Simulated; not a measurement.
A plane-wave DFT run (scalar-relativistic PAW potentials unless the input names others): input and command.

```yaml
crystal:
  lattice:
    - [-1.7993559642, 1.7727644967, 1.7993559642]
    - [1.7461730292, -1.7727644967, 1.7461730292]
    - [1.7993559642, 1.7727644967, -1.7993559642]
  atoms:
    - { symbol: Mg, position: [0.0, 0.0, 0.0] }
basis:
  ecutwfc: 420
  ecutrho_ratio: 0
kpoints:
  mp_grid: { grid: [18, 18, 18] }
hamiltonian:
  xc: pbe
scf:
  occupations: { method: gaussian, width: 0.15 }
  max_iter: 100
output:
  forces: true
  eigenvalues: true
  stress: true
```

```bash
dft run input.yaml --threads 1 --pin off --max-ram 1228MiB --backend cpu --events-out ev --progress --plain --runs-dir out
```

Q: What is wrong with this input?

A: The program refuses it, because of a density cutoff too low for products of the waves, which reach up to 4 times the waves' cutoff (basis.ecutrho_ratio: not typed → 0). Without that key it is accepted.

Abridged log:
```
Error: invalid value for `basis.ecutrho_ratio`: must be in [1, 1024]; got 0
```